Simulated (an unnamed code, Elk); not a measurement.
**What DFT gives for MgTe (F-43m)**

Conventional cell: a = 6.439 Å, b = 6.439 Å, c = 6.439 Å, α = 90.00°, β = 90.00°, γ = 90.00°. Around Mg (atom 1) lie 4 Te at 2.79 Å. Te (atom 2) has 4 Mg at 2.79 Å as nearest neighbours.

The structure is one entry of a database and needn't be the stable phase. The unnamed code runs use the cell relaxed by PAW under their functional, Elk runs the cell as listed.

(1) What are its gap and electron mass? (PBEsol, all-electron LAPW in the unnamed code, scalar-relativistic; a = 6.439 Å; k mesh 6×6×6, fixed occupations, basis error target 1 meV/atom)

(2) How far does TB-mBJ open the gap? (TB-mBJ, all-electron APW+lo in Elk 11.2.3 with local patches, scalar-relativistic; a = 6.464 Å; k mesh 12×12×12, Fermi-Dirac smearing of 0.027 eV, RKmax 7.5; semilocal: LDA on 12×12×12)

(3) How stiff is it? (PBEsol, all-electron LAPW in the unnamed code, scalar-relativistic; a = 6.439 Å; k mesh 6×6×6, strains of ±0.008, fixed occupations, basis error target 1 meV/atom)

(4) How does it vibrate? (PBEsol, all-electron LAPW in the unnamed code, scalar-relativistic; a = 6.439 Å; k mesh 6×6×6, fixed occupations, basis error target 0.5 meV/atom; q mesh 2×2×2)

(5) How does it screen a field? (PBEsol, PAW on the unnamed code's default frozen-core files (fitted under PBE), scalar-relativistic; a = 6.439 Å; k mesh 6×6×6, fixed occupations, cutoff 420 eV)

(6) How much do local fields and the kernel change ε∞?

Results:

(1) Kohn-Sham band edges (the gap between refined extrema, the direct gap on the fine mesh): gap = 2.35 eV, least direct gap = 2.35 eV, electron conductivity mass = 0.164 mₑ, ε∞ without local fields (PAW) = 6.23.

(2) Kohn-Sham gaps on a k mesh: semilocal gap = 2.18 eV, TB-mBJ gap = 3.52 eV, c = 1.19.

(3) Elastic moduli (Hill averages, relaxed ions; θ_D from sound speeds over directions): B = 36.2 GPa, G = 11.8 GPa, C11 = 45.6 GPa, C44 = 16.6 GPa, ν = 0.353, θ_D = 182 K.

(4) Harmonic phonons by finite displacements (no LO-TO term; negative means unstable): highest mode = 280 cm⁻¹, lowest at L = 36.2 cm⁻¹, lowest at X = 50.5 cm⁻¹, highest at Γ = 238 cm⁻¹.

(5) Dielectric response and Born charges by linear response (direction means): ε∞ = 5.61, largest |Z*| = 1.91 e, ε₀ = 7.9.

(6) From 6.23 (independent particles) to 5.61 (linear response), -10 %. The two sums use different k meshes, so a part of a few per cent can be the mesh's.

Keep in mind: no spin-orbit coupling on heavy atoms (band edges, TB-mBJ); semilocal gaps are low, and light masses and ε∞ follow the gap (band edges); this zinc-blende form is metastable at ambient conditions; TB-mBJ has no energy functional, levels alone carry meaning (TB-mBJ); constants at zero field, no piezoelectric stiffening (moduli); frozen-core PAW files fitted under PBE, their cores solved anew for the functional of the run (field response); zone-boundary modes aren't tested (field response); field response not resolved by the mesh (field response); semilocal gaps are low, so ε∞ comes out large.

Timing (wall time, on 1 to 2 threads of Arm Neoverse V1 or Arm Neoverse V2): PBEsol band structure in the unnamed code (2 runs, 2 atoms), 60 to 73 s each on one thread; PBEsol elastic-constant run in the unnamed code (2 atoms), 1.8 min on one thread; PBEsol phonon run in the unnamed code (2 runs), 25 s to 4.2 min each on 2 threads. Each time covers all that its run computed. The hosts were shared, and the unnamed code was a development build.
